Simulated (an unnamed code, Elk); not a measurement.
# Changing the Hamiltonian for AgCl

```xyz
4
Lattice="1.8709 -5.5566 0.0000 1.8709 5.5566 0.0000 0.0000 0.0000 3.9240" Properties=species:S:1:pos:R:3 pbc="T T T"
Ag    1.8709    1.1496    2.9430
Ag    1.8709   -1.1496    0.9810
Cl    1.8709   -4.0613    0.9810
Cl    1.8709    4.0613    2.9430
```

Atom numbers follow the list: Ag1, Ag2, Cl3, Cl4.

The cell is the one relaxed in the Materials Project (mp-570858), not relaxed further here; entries there can be hypothetical.

These are results of Elk 11.2.3 with local patches, DFT, PBE, all-electron APW+lo, Dirac cores, scalar-relativistic bands, not measurements.

Sampling and basis: a Γ-centred 8×8×7 k mesh, Fermi–Dirac smearing of 0.0272 eV, R·Kmax = 8 on the mean sphere radius, lmax = 10, no spin polarisation; local orbitals for empty d or f shells were added to the species files; the unnamed code's LAPW agrees with Elk's plain run of this crystal within 0.15 eV in the gap (where the two part, Elk's levels and gaps are left out).

Sphere radii are held at Ag 2.58, Cl 2.18 bohr in all runs.

| run | gap on the k mesh (eV) | sphere charge Ag1 (e) | sphere charge Cl3 (e) |
| --- | --- | --- | --- |
| base (PBE) | 0.45 | 45.745 | 15.581 |
| spin-orbit coupling on | 0.44 | 45.744 | 15.580 |
| TB-mBJ exchange potential | ? | 45.754 | ? |

Problem. Give the missing entry: row "TB-mBJ exchange potential", column "sphere charge Cl3 (e)".

Solution. 15.809.

Problem. Fill in "gap on the k mesh (eV)" for the row "TB-mBJ exchange potential".

Solution. 2.45.

TB-mBJ is a potential without an energy functional, made for band gaps.

Wall-clock times with 4 atoms in the input: unnamed code, 1.8 min on one thread (processor not recorded). The times give a sense of scale. Some hosts were shared, so the times are rough. The unnamed code was a development build.
